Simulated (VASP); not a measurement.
# BP in VASP: relaxing the cell with several functionals

Cell and atoms of BP (zincblende) are relaxed with r2SCAN, PBEsol and LDA.

Program: VASP 6.6.1. PAW datasets, plane waves, zero pressure. The values are computed, spin-unpolarised, and not measurements.

**Experimental background.**

Cubic BP has the zinc-blende structure ($F\bar{4}3m$), in which each atom forms four short, strong and only weakly polar covalent bonds, making the crystal stiff and its thermal expansion small.

X-ray diffraction gives a lattice parameter of $4.534\ \text{Å}$ for crystals grown from boron dissolved in nickel [1], $4.5356 \pm 0.0009\ \text{Å}$ for powder made by magnesium reduction of $\mathrm{BPO_4}$ [1], and $4.535 \pm 0.001\ \text{Å}$ for a polycrystalline bulk sintered at high pressure and recovered [2]. A metal-flux-grown single crystal gives larger values, $4.5383 \pm 0.0008\ \text{Å}$ at $100\ \text{K}$ and $4.5399 \pm 0.0008\ \text{Å}$ at $300\ \text{K}$ [3]. The full spread, about $0.006\ \text{Å}$, exceeds the change between those two temperatures. Zero-point expansion, absent from a static calculation, is larger still, roughly $0.01\ \text{Å}$. The linear expansion coefficient at room temperature is $(3.2 \pm 0.2) \times 10^{-6}\ \text{K}^{-1}$, from a fit to combined single-crystal X-ray and powder neutron data [3].

The stiffness of the network was measured at $300\ \text{K}$ by compression in neon up to $55\ \text{GPa}$. A Vinet fit to single-crystal data gives $B_0 = 179 \pm 1\ \text{GPa}$ and $B_0' = 3.3 \pm 0.1$ [4]. A Murnaghan fit to two powders and one single crystal together, with the zero-pressure cell volume fixed at $93.45\ \text{Å}^3$, gives $174 \pm 2\ \text{GPa}$ and $3.2 \pm 0.2$ [1]. The form of equation is unlikely to explain the difference, since three forms gave nearly equal results for the single-crystal data [4]. Earlier elastic measurements, quoted in both papers, gave $173\ \text{GPa}$ [1, 4].

Nanoindentation of the sintered bulk yields an isotropic Young's modulus of $362 \pm 36\ \text{GPa}$ and a shear modulus of $157 \pm 16\ \text{GPa}$ [2]. Both rest on a Poisson's ratio of $0.15$, estimated from an earlier experimental bulk modulus of $174\ \text{GPa}$ [2].

The slight polarity of the bonds splits the zone-centre optical mode. In the ambient Raman spectrum the TO component is a very weak band at $794\ \text{cm}^{-1}$ [1]. Nonlinear fits to data taken in neon give zero-pressure slopes of $5.77$ (TO) and $5.38\ \text{cm}^{-1}\,\text{GPa}^{-1}$ (LO) [1]; an earlier LO value, measured in methanol-ethanol and quoted there, is $4.89\ \text{cm}^{-1}\,\text{GPa}^{-1}$ [1]. With $B_0 = 174\ \text{GPa}$, the mode Grüneisen parameters are $1.26$ (TO) and $1.13$ (LO) [1]. The abstract of the same paper prints $1.16$ and $1.04$ [1], but the fitted slopes reproduce the former pair.

Sources

[1] "Boron phosphide under pressure: in situ study by Raman scattering and X-ray diffraction" (2015, arXiv:1505.05714)
[2] "Mechanical properties of boron phosphides" (2019, arXiv:1901.06272)
[3] "Thermal expansion coefficients of high thermal conducting BAs and BP materials" (2019, arXiv:1906.04101)
[4] "Equation of state of single-crystal cubic boron phosphide" (2014, arXiv:1407.1677)

Compared below:

“Thermal expansion coefficients of high thermal conducting BAs and BP materials”, 2019, arxiv:1906.04101 reports, for a bulk crystal of BP at 100 K: lattice constant a 4.5383 ± 0.0008 Å.

The results are compared with them further down.

## (1) The structure to begin with

The cell comes from an earlier relaxation with PBE in another program.

Space group F-43m (No. 216), cubic; a = 4.548 Å in the conventional setting, 11.76 Å³ an atom. Around B lie 4 P at 1.97 Å; around P lie 4 B at 1.97 Å.

Structure file:

```
CELL_PARAMETERS angstrom
0.00000 2.27419 2.27419
2.27419 0.00000 2.27419
2.27419 2.27419 0.00000
ATOMIC_POSITIONS crystal
B 0.00000 0.00000 0.00000
P 0.25000 0.25000 0.25000
```

## (2) Relaxing with r2SCAN

INCAR reads:

```
ENCUT = 600.000000
SIGMA = 0.020000
EDIFF = 1.00e-07
EDIFFG = -5.00e-03
ALGO = Normal
METAGGA = R2SCAN
PREC = Accurate
IBRION = 2
ISIF = 3
ISMEAR = -1
NBANDS = 11
NELM = 120
NSW = 40
LASPH = .TRUE.
LCHARG = .FALSE.
LWAVE = .FALSE.
LREAL = .FALSE.
```

KPOINTS reads:

```
KPOINTS created by Atomic Simulation Environment
0
Gamma
8 8 8
0 0 0
```

POSCAR reads:

```
B  P
 1.0000000000000000
     0.0000000000000000    2.2741914318496281    2.2741914318496281
     2.2741914318496281    0.0000000000000000    2.2741914318496281
     2.2741914318496281    2.2741914318496281    0.0000000000000000
 B   P
   1   1
Cartesian
  0.0000000000000000  0.0000000000000000  0.0000000000000000
  1.1370957159248141  1.1370957159248141  1.1370957159248141
```

The run uses the recommended PBE PAW datasets (8 valence electrons a neutral cell).

OSZICAR:

```text
N       E                     dE             d eps       ncg     rms          rms(c)
DAV:   1     0.650487454179E+01    0.65049E+01   -0.45483E+03   638   0.757E+02
DAV:   2    -0.184732946192E+02   -0.24978E+02   -0.23801E+02   839   0.121E+02
DAV:   3    -0.191626485884E+02   -0.68935E+00   -0.68759E+00   821   0.173E+01
DAV:   4    -0.191652834860E+02   -0.26349E-02   -0.26347E-02   716   0.123E+00
DAV:   5    -0.191652964475E+02   -0.12961E-04   -0.12961E-04   791   0.887E-02    0.784E+00
DAV:   6    -0.173590719525E+02    0.18062E+01   -0.10100E+00   740   0.533E+00    0.470E+00
DAV:   7    -0.173131970537E+02    0.45875E-01   -0.20631E-01   759   0.247E+00    0.141E+00
DAV:   8    -0.173104359705E+02    0.27611E-02   -0.16983E-02   744   0.983E-01    0.157E-01
DAV:   9    -0.173107428270E+02   -0.30686E-03   -0.75238E-04   756   0.203E-01    0.677E-02
DAV:  10    -0.173108131771E+02   -0.70350E-04   -0.82611E-05   686   0.706E-02    0.226E-02
DAV:  11    -0.173108133247E+02   -0.14758E-06   -0.79446E-06   816   0.186E-02    0.163E-02
DAV:  12    -0.173108142351E+02   -0.91045E-06   -0.48594E-07   752   0.496E-03    0.166E-03
DAV:  13    -0.173108144018E+02   -0.16670E-06   -0.13971E-07   382   0.196E-03    0.182E-03
DAV:  14    -0.173108143923E+02    0.95366E-08   -0.10670E-08   337   0.660E-04
   1 F= -.17310814E+02 E0= -.17310814E+02  d E =-.173108E+02
       N       E                     dE             d eps       ncg     rms          rms(c)
DAV:   1    -0.173125801872E+02   -0.17658E-02   -0.86061E-02   707   0.184E+00    0.383E-01
DAV:   2    -0.173118128269E+02    0.76736E-03   -0.42466E-03   737   0.401E-01    0.266E-01
DAV:   3    -0.173113771108E+02    0.43572E-03   -0.12186E-03   695   0.185E-01    0.835E-02
DAV:   4    -0.173113663436E+02    0.10767E-04   -0.28549E-05   749   0.371E-02    0.709E-02
DAV:   5    -0.173113639730E+02    0.23706E-05   -0.21582E-05   695   0.328E-02    0.345E-02
DAV:   6    -0.173113650990E+02   -0.11260E-05   -0.75637E-07   760   0.685E-03    0.116E-02
DAV:   7    -0.173113656148E+02   -0.51576E-06   -0.68890E-08   390   0.231E-03    0.853E-04
DAV:   8    -0.173113655186E+02    0.96160E-07   -0.43560E-09   331   0.607E-04
   2 F= -.17311366E+02 E0= -.17311366E+02  d E =-.551126E-03
       N       E                     dE             d eps       ncg     rms          rms(c)
DAV:   1    -0.173124524451E+02   -0.10868E-02   -0.16285E-02   707   0.794E-01    0.168E-01
DAV:   2    -0.173123143908E+02    0.13805E-03   -0.81234E-04   737   0.174E-01    0.114E-01
DAV:   3    -0.173122301701E+02    0.84221E-04   -0.23195E-04   695   0.809E-02    0.352E-02
DAV:   4    -0.173122259237E+02    0.42464E-05   -0.55687E-06   746   0.162E-02    0.299E-02
DAV:   5    -0.173122223629E+02    0.35608E-05   -0.40521E-06   692   0.142E-02    0.148E-02
DAV:   6    -0.173122220230E+02    0.33984E-06   -0.14276E-07   656   0.300E-03    0.476E-03
DAV:   7    -0.173122218371E+02    0.18594E-06   -0.16780E-08   331   0.113E-03    0.366E-04
DAV:   8    -0.173122218775E+02   -0.40370E-07   -0.14142E-09   319   0.321E-04
   3 F= -.17312222E+02 E0= -.17312222E+02  d E =-.140749E-02
```

From OUTCAR:

```text
k-points           NKPTS =     29   k-points in BZ     NKDIM =     29   number of bands    NBANDS=     11

   NELECT =       8.0000    total number of electrons

   dimension x,y,z NGX =    28 NGY =   28 NGZ =   28
   dimension x,y,z NGXF=    56 NGYF=   56 NGZF=   56

  energy-cutoff  :      600.00
  volume of cell :       23.27
      direct lattice vectors                 reciprocal lattice vectors
     0.000000000  2.266093479  2.266093479    -0.220644031  0.220644031  0.220644031
     2.266093479 -0.000000000  2.266093479     0.220644031 -0.220644031  0.220644031
     2.266093479  2.266093479  0.000000000     0.220644031  0.220644031 -0.220644031

 k-points in reciprocal lattice and weights: KPOINTS created by Atomic Simulation Env
   0.00000000  0.00000000  0.00000000       0.002
   0.12500000  0.00000000  0.00000000       0.016
   0.25000000  0.00000000  0.00000000       0.016
   0.37500000  0.00000000  0.00000000       0.016
   0.50000000  0.00000000  0.00000000       0.008
   0.12500000  0.12500000  0.00000000       0.012
   0.25000000  0.12500000  0.00000000       0.047
   0.37500000  0.12500000  0.00000000       0.047
[... 21 more k-points ...]

 E-fermi :   7.8468

 k-point     1 :       0.0000    0.0000    0.0000
  band No.  band energies     occupation
      1      -8.8593      2.00000
      2       7.4349      2.00000
      3       7.4349      2.00000
      4       7.4349      2.00000
      5      11.0818      0.00000
      6      11.0818      0.00000
      7      11.0818      0.00000
      8      15.5082      0.00000
      9      19.8681      0.00000
     10      20.0929      0.00000
     11      20.0929      0.00000

 k-point     2 :       0.1250    0.0000    0.0000
  band No.  band energies     occupation
      1      -8.5630      2.00000
      2       5.4789      2.00000
      3       6.9804      2.00000
      4       6.9804      2.00000
      5      11.6926      0.00000
      6      11.7136      0.00000
      7      11.7136      0.00000
      8      16.3233      0.00000
      9      19.1911      0.00000
     10      19.1911      0.00000
     11      20.7367      0.00000

 k-point     3 :       0.2500    0.0000    0.0000
  band No.  band energies     occupation
      1      -7.6937      2.00000
      2       2.3244      2.00000
      3       6.2476      2.00000
      4       6.2476      2.00000
      5      11.8111      0.00000
      6      12.5336      0.00000
      7      12.5336      0.00000
      8      17.8601      0.00000
      9      18.9582      0.00000
     10      18.9582      0.00000
     11      21.3994      0.00000

 k-point     4 :       0.3750    0.0000    0.0000
  band No.  band energies     occupation
      1      -6.3629      2.00000
      2      -0.5492      2.00000
      3       5.7393      2.00000
      4       5.7393      2.00000
      5      11.6666      0.00000
      6      12.5844      0.00000
      7      12.5844      0.00000
      8      18.4247      0.00000
      9      20.7599      0.00000
     10      20.7599      0.00000
     11      22.2444      0.00000

 k-point     5 :       0.5000    0.0000    0.0000
  band No.  band energies     occupation
      1      -5.3522      2.00000
      2      -2.0930      2.00000
      3       5.5651      2.00000
      4       5.5651      2.00000
      5      11.5977      0.00000
      6      12.4678      0.00000
      7      12.4678      0.00000
      8      18.3692      0.00000
      9      22.9449      0.00000
     10      22.9449      0.00000
     11      23.3368      0.00000

 k-point     6 :       0.1250    0.1250    0.0000
  band No.  band energies     occupation
      1      -8.4638      2.00000
      2       6.1891      2.00000
      3       6.1892      2.00000
      4       6.1892      2.00000
      5      10.4594      0.00000
      6      12.7802      0.00000
      7      12.7802      0.00000
      8      15.6688      0.00000
      9      18.4256      0.00000
     10      20.5251      0.00000
     11      21.1074      0.00000

[... the tables of k-points 7 to 29 left out ...]

  Total        0.0008845      0.0008845      0.0008845      0.0000000     -0.0000000     -0.0000000
  in kB        0.0608878      0.0608878      0.0608878      0.0000000     -0.0000000     -0.0000000
  external PRESSURE =       0.0608878 kB  Pullay stress =       0.0000000 kB

 POSITION                                       TOTAL-FORCE (eV/Angst)
 -----------------------------------------------------------------------------------
      0.00000      0.00000      0.00000         0.000000     -0.000000     -0.000000
      1.13305      1.13305      1.13305        -0.000000      0.000000      0.000000
 -----------------------------------------------------------------------------------
    total drift:                               -0.000000     -0.000000     -0.000000

  FREE ENERGIE OF THE ION-ELECTRON SYSTEM (eV)
  ---------------------------------------------------
  free  energy   TOTEN  =       -17.3122218775 eV

  energy  without entropy=      -17.3122218774  energy(sigma->0) =      -17.31222188
```

CONTCAR

```
B  P
   1.00000000000000
     0.0000000000000000    2.2660934788743856    2.2660934788743856
     2.2660934788743856   -0.0000000000000000    2.2660934788743856
     2.2660934788743856    2.2660934788743856    0.0000000000000000
  B               P
     1     1
Direct
     0.0000000000000000    0.0000000000000000    0.0000000000000000
     0.2500000000000000    0.2500000000000000    0.2500000000000000

  0.00000000E+00  0.00000000E+00  0.00000000E+00
  0.00000000E+00  0.00000000E+00  0.00000000E+00
```

|  | before | after | change |
| --- | --- | --- | --- |
| a (Å) | 4.548 | 4.532 | -0.36 % |
| volume (Å³/atom) | 11.762 | 11.637 | -1.06 % |
| shortest distance (Å) | 1.970 | 1.962 | -0.36 % |
| space group | F-43m | F-43m | same |

## (3) Relaxing with PBEsol

INCAR: that of step 2 with these lines changed.

```diff
@@ -4,4 +4,3 @@
 EDIFFG = -5.00e-03
-ALGO = Normal
-METAGGA = R2SCAN
+GGA = PS
 PREC = Accurate
```

KPOINTS is that of step 2.

POSCAR is that of step 2.

OSZICAR:

```text
N       E                     dE             d eps       ncg     rms          rms(c)
DAV:   1     0.105732876937E+02    0.10573E+02   -0.44166E+03   638   0.737E+02
DAV:   2    -0.136848885821E+02   -0.24258E+02   -0.23108E+02   839   0.117E+02
DAV:   3    -0.143619451928E+02   -0.67706E+00   -0.67532E+00   821   0.168E+01
DAV:   4    -0.143646246273E+02   -0.26794E-02   -0.26792E-02   716   0.122E+00
DAV:   5    -0.143646381635E+02   -0.13536E-04   -0.13536E-04   786   0.886E-02    0.694E+00
DAV:   6    -0.137756865532E+02    0.58895E+00   -0.12734E+00   716   0.478E+00    0.371E+00
DAV:   7    -0.136786010481E+02    0.97086E-01   -0.23049E-01   791   0.237E+00    0.121E+00
DAV:   8    -0.136692630852E+02    0.93380E-02   -0.25129E-02   756   0.889E-01    0.164E-01
DAV:   9    -0.136693994862E+02   -0.13640E-03   -0.69998E-04   716   0.180E-01    0.981E-02
DAV:  10    -0.136694593275E+02   -0.59841E-04   -0.10782E-04   718   0.639E-02    0.209E-02
DAV:  11    -0.136694632333E+02   -0.39059E-05   -0.57693E-06   794   0.143E-02    0.249E-02
DAV:  12    -0.136694635910E+02   -0.35765E-06   -0.21034E-06   715   0.653E-03    0.984E-03
DAV:  13    -0.136694635515E+02    0.39513E-07   -0.54848E-08   430   0.163E-03
   1 F= -.13669464E+02 E0= -.13669464E+02  d E =-.136695E+02
       N       E                     dE             d eps       ncg     rms          rms(c)
DAV:   1    -0.136800992486E+02   -0.10636E-01   -0.26368E-01   701   0.316E+00    0.598E-01
DAV:   2    -0.136732121871E+02    0.68871E-02   -0.14065E-02   729   0.609E-01    0.376E-01
DAV:   3    -0.136712837076E+02    0.19285E-02   -0.39299E-03   712   0.287E-01    0.823E-02
DAV:   4    -0.136711625664E+02    0.12114E-03   -0.14375E-04   745   0.716E-02    0.742E-02
DAV:   5    -0.136711401242E+02    0.22442E-04   -0.36146E-05   710   0.339E-02    0.359E-02
DAV:   6    -0.136711408597E+02   -0.73547E-06   -0.13532E-06   728   0.758E-03    0.485E-03
DAV:   7    -0.136711410421E+02   -0.18237E-06   -0.63539E-08   411   0.135E-03    0.608E-04
DAV:   8    -0.136711409924E+02    0.49695E-07   -0.45252E-09   331   0.534E-04
   2 F= -.13671141E+02 E0= -.13671141E+02  d E =-.167744E-02
       N       E                     dE             d eps       ncg     rms          rms(c)
DAV:   1    -0.136750016583E+02   -0.38606E-02   -0.47602E-02   704   0.133E+00    0.255E-01
DAV:   2    -0.136737369944E+02    0.12647E-02   -0.26016E-03   726   0.260E-01    0.157E-01
DAV:   3    -0.136733860099E+02    0.35098E-03   -0.70099E-04   712   0.122E-01    0.324E-02
DAV:   4    -0.136733592206E+02    0.26789E-04   -0.28357E-05   734   0.314E-02    0.291E-02
DAV:   5    -0.136733528122E+02    0.64084E-05   -0.59762E-06   713   0.139E-02    0.148E-02
DAV:   6    -0.136733522395E+02    0.57272E-06   -0.23212E-07   697   0.307E-03    0.173E-03
DAV:   7    -0.136733521757E+02    0.63837E-07   -0.11053E-08   334   0.562E-04
   3 F= -.13673352E+02 E0= -.13673352E+02  d E =-.388862E-02
```

Parts of OUTCAR:

```text
k-points           NKPTS =     29   k-points in BZ     NKDIM =     29   number of bands    NBANDS=     11

   NELECT =       8.0000    total number of electrons

   dimension x,y,z NGX =    28 NGY =   28 NGZ =   28
   dimension x,y,z NGXF=    56 NGYF=   56 NGZF=   56

  energy-cutoff  :      600.00
  volume of cell :       23.11
      direct lattice vectors                 reciprocal lattice vectors
    -0.000000000  2.260644195  2.260644195    -0.221175894  0.221175894  0.221175894
     2.260644195  0.000000000  2.260644195     0.221175894 -0.221175894  0.221175894
     2.260644195  2.260644195 -0.000000000     0.221175894  0.221175894 -0.221175894

 k-points in reciprocal lattice and weights: KPOINTS created by Atomic Simulation Env
   0.00000000  0.00000000  0.00000000       0.002
   0.12500000  0.00000000  0.00000000       0.016
   0.25000000  0.00000000  0.00000000       0.016
   0.37500000  0.00000000  0.00000000       0.016
   0.50000000  0.00000000  0.00000000       0.008
   0.12500000  0.12500000  0.00000000       0.012
   0.25000000  0.12500000  0.00000000       0.047
   0.37500000  0.12500000  0.00000000       0.047
[... 21 more k-points ...]

 E-fermi :   7.9924

 k-point     1 :       0.0000    0.0000    0.0000
  band No.  band energies     occupation
      1      -8.0599      2.00000
      2       7.5373      2.00000
      3       7.5373      2.00000
      4       7.5373      2.00000
      5      10.9102      0.00000
      6      10.9102      0.00000
      7      10.9102      0.00000
      8      15.0485      0.00000
      9      18.8558      0.00000
     10      19.6910      0.00000
     11      19.6910      0.00000

 k-point     2 :       0.1250    0.0000    0.0000
  band No.  band energies     occupation
      1      -7.7753      2.00000
      2       5.6547      2.00000
      3       7.0999      2.00000
      4       7.0999      2.00000
      5      11.4583      0.00000
      6      11.5128      0.00000
      7      11.5128      0.00000
      8      15.8108      0.00000
      9      18.7308      0.00000
     10      18.7308      0.00000
     11      19.7126      0.00000

 k-point     3 :       0.2500    0.0000    0.0000
  band No.  band energies     occupation
      1      -6.9396      2.00000
      2       2.6250      2.00000
      3       6.4017      2.00000
      4       6.4017      2.00000
      5      11.5422      0.00000
      6      12.2803      0.00000
      7      12.2803      0.00000
      8      17.1576      0.00000
      9      18.4615      0.00000
     10      18.4615      0.00000
     11      20.4481      0.00000

 k-point     4 :       0.3750    0.0000    0.0000
  band No.  band energies     occupation
      1      -5.6553      2.00000
      2      -0.1397      2.00000
      3       5.9209      2.00000
      4       5.9209      2.00000
      5      11.4011      0.00000
      6      12.3113      0.00000
      7      12.3113      0.00000
      8      17.5775      0.00000
      9      20.1588      0.00000
     10      20.1588      0.00000
     11      21.2960      0.00000

 k-point     5 :       0.5000    0.0000    0.0000
  band No.  band energies     occupation
      1      -4.6672      2.00000
      2      -1.6392      2.00000
      3       5.7567      2.00000
      4       5.7567      2.00000
      5      11.3364      0.00000
      6      12.1937      0.00000
      7      12.1937      0.00000
      8      17.5031      0.00000
      9      22.2013      0.00000
     10      22.2013      0.00000
     11      22.2791      0.00000

 k-point     6 :       0.1250    0.1250    0.0000
  band No.  band energies     occupation
      1      -7.6802      2.00000
      2       6.3327      2.00000
      3       6.3327      2.00000
      4       6.3649      2.00000
      5      10.2574      0.00000
      6      12.5309      0.00000
      7      12.5309      0.00000
      8      15.1830      0.00000
      9      17.9314      0.00000
     10      20.0734      0.00000
     11      20.1011      0.00000

[... the tables of k-points 7 to 29 left out ...]

  Total        0.0000984      0.0000984      0.0000984      0.0000000     -0.0000000      0.0000000
  in kB        0.0068260      0.0068260      0.0068260      0.0000000     -0.0000000      0.0000000
  external PRESSURE =       0.0068260 kB  Pullay stress =       0.0000000 kB

 POSITION                                       TOTAL-FORCE (eV/Angst)
 -----------------------------------------------------------------------------------
      0.00000      0.00000      0.00000        -0.000000     -0.000000     -0.000000
      1.13032      1.13032      1.13032         0.000000      0.000000      0.000000
 -----------------------------------------------------------------------------------
    total drift:                               -0.000000     -0.000000      0.000000

  FREE ENERGIE OF THE ION-ELECTRON SYSTEM (eV)
  ---------------------------------------------------
  free  energy   TOTEN  =       -13.6733521757 eV

  energy  without entropy=      -13.6733521757  energy(sigma->0) =      -13.67335218
```

CONTCAR

```
B  P
   1.00000000000000
    -0.0000000000000000    2.2606441949146525    2.2606441949146525
     2.2606441949146525    0.0000000000000000    2.2606441949146525
     2.2606441949146525    2.2606441949146525   -0.0000000000000000
  B               P
     1     1
Direct
     0.0000000000000000    0.0000000000000000    0.0000000000000000
     0.2500000000000000    0.2500000000000000    0.2500000000000000

  0.00000000E+00  0.00000000E+00  0.00000000E+00
  0.00000000E+00  0.00000000E+00  0.00000000E+00
```

|  | before | after | change |
| --- | --- | --- | --- |
| a (Å) | 4.548 | 4.521 | -0.60 % |
| volume (Å³/atom) | 11.762 | 11.553 | -1.78 % |
| shortest distance (Å) | 1.970 | 1.958 | -0.60 % |
| space group | F-43m | F-43m | same |

(Part 1 of 2 ends here.)
